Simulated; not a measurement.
# SnIr: frozen-core PAW against all-electron methods

```yaml
crystal:
  lattice:
    - [3.98000, 0.00000, 0.00000]
    - [-1.99000, 3.44678, 0.00000]
    - [0.00000, 0.00000, 5.63000]
  atoms:
    - { symbol: Sn, position: [0.33333, 0.66667, 0.25000] }
    - { symbol: Sn, position: [0.66667, 0.33333, 0.75000] }
    - { symbol: Ir, position: [0.00000, 0.00000, 0.00000] }
    - { symbol: Ir, position: [0.00000, 0.00000, 0.50000] }
```

Atoms are numbered in the order listed.

The cell is COD entry 1538816, as deposited and not checked against the literature; nothing was relaxed. It differs from other determinations.

Spin–orbit coupling is left out, though it moves levels of the heavy atoms by tenths of an eV or more.

All numbers are computed: DFT, PBEsol, PAW with the program's default frozen-core files, scalar-relativistic; DFT, PBEsol, all-electron PAW with datasets made for the crystal, scalar-relativistic; DFT, PBEsol, all-electron LAPW, scalar-relativistic.

For PAW: a Γ-centred 11×11×7 k mesh, Fermi–Dirac smearing of 0.05 eV, cutoff 420 eV, no spin polarisation; the PAW files were made with PBE, and the program remakes their frozen cores for this functional. The crystal-made all-electron datasets (AE datasets) take a cutoff of 280 eV at this cell. LAPW targets a basis error of 1 meV/atom. The runs share mesh, smearing and spin set-up. Plane-wave (PAW) pressures include the program's estimate of the Pulay term.

Stress and pressure are positive in compression.

Spin–orbit coupling is left out, which moves gradients at and beside heavy atoms by some per cent and at worst by a factor of two.

In a metal, gradients converge slowly with the k mesh: the values move by tens of per cent from one mesh to another, at times in sign, so only the comparison on one mesh counts.

Levels count from the Fermi level.

```tsv
quantity	PAW	AE datasets	LAPW
pressure (GPa)	-1.12	-1.16	-1.16
stress xx (GPa)	-0.65	-0.70	-0.70
stress zz (GPa)	-2.04	-2.08	-2.08
highest filled level at A (eV)	-1.933	-1.933	-1.933
lowest empty level at A (eV)	1.605	1.607	1.607
highest filled level at Γ (eV)	-0.479	-0.480	-0.480
lowest empty level at Γ (eV)	2.660	2.660	2.660
highest filled level at H (eV)	-1.829	-1.829	-1.829
lowest empty level at H (eV)	0.220	0.220	0.220
largest principal field gradient Vzz at Sn1 (10²¹ V/m²)	6.27	6.34	–
largest principal field gradient Vzz at Ir3 (10²¹ V/m²)	-29.54	-28.84	–
```

PAW's pressure differs from the LAPW value by +0.04 GPa.

Run times: 3 timed runs behind this (inputs of 4 atoms) took 42 s to 4.3 min of wall time each, on one thread of Arm Neoverse V2. Launch command: `dft run input.yaml --threads 1 --pin off --max-ram 4096MiB --backend cpu --events-out ev --progress --plain --runs-dir out`. The hosts were shared with other jobs. The program was a development build.
